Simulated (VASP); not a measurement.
The system is Zn15CuO16 (a cell with a defect).

```xyz
32
Lattice="6.4988 0.0000 0.0000 -3.2494 5.6281 0.0000 0.0000 0.0000 10.4076" Properties=species:S:1:pos:R:3 pbc="T T T"
Cu    0.0000    1.8760    0.0000
Zn    0.0000    1.8760    5.2038
Zn   -1.6247    4.6901    0.0000
Zn   -1.6247    4.6901    5.2038
Zn    3.2494    1.8760    0.0000
Zn    3.2494    1.8760    5.2038
Zn    1.6247    4.6901    0.0000
Zn    1.6247    4.6901    5.2038
Zn    1.6247    0.9380    2.6019
Zn    1.6247    0.9380    7.8057
Zn    0.0000    3.7521    2.6019
Zn    0.0000    3.7521    7.8057
Zn    4.8741    0.9380    2.6019
Zn    4.8741    0.9380    7.8057
Zn    3.2494    3.7521    2.6019
Zn    3.2494    3.7521    7.8057
O     0.0000    1.8760    1.9884
O     0.0000    1.8760    7.1922
O    -1.6247    4.6901    1.9884
O    -1.6247    4.6901    7.1922
O     3.2494    1.8760    1.9884
O     3.2494    1.8760    7.1922
O     1.6247    4.6901    1.9884
O     1.6247    4.6901    7.1922
O     1.6247    0.9380    4.5903
O     1.6247    0.9380    9.7941
O     0.0000    3.7521    4.5903
O     0.0000    3.7521    9.7941
O     4.8741    0.9380    4.5903
O     4.8741    0.9380    9.7941
O     3.2494    3.7521    4.5903
O     3.2494    3.7521    9.7941
```

Base run:

| Quantity | Value |
| --- | --- |
| Program | VASP 6.6.1 |
| Functional | PBEsol |
| Potentials or basis | VASP PAW PBE potentials, release 64 (Cu, Zn, O) |
| Cutoff | 450 eV |
| k mesh | 3 × 3 × 2 |
| Occupations | gaussian, width 0.03 eV |
| Spin | collinear spin, ferromagnetic start |
| Hubbard terms | Cu d U = 5 eV |

Its results: band gap on the k mesh 0.65 eV, direct; largest force 0.551 eV/Å.

**Question.** The run is repeated on the same cell with these changes: spin from collinear spin, ferromagnetic start to no spin polarisation; further incar settings from LREAL = Auto; ALGO = All; EDIFF = 1e-05; NBANDS = 170; ISYM = 0 to LREAL = Auto; ALGO = Normal; EDIFF = 1e-05; NBANDS = 166. What comes out?

**Answer.** Band gap on the k mesh none (metal or under the smearing width); largest force 0.340 eV/Å.

Caveats: some runs use coarse meshes; the PAW data sets were made with another functional, which shifts forces and pressure a little; an odd number of electrons without spin polarisation forces a metal (some runs); a magnetic or distorted state may lie lower (some runs); U without spin polarisation on a metal has little footing (some runs).

A k mesh can miss the band edges.

Not every run made on this cell is shown here.

Of two timed runs behind this (PBEsol+U single point; inputs of 32 atoms), the shorter took 3.2 min of wall time and the longer 14 min, on 4 MPI ranks of Intel Xeon Platinum 8488C (Sapphire Rapids). Launch command: `mpirun -np 4 vasp_std > vasp.out`. The hosts were shared with other jobs, which can slow a run.
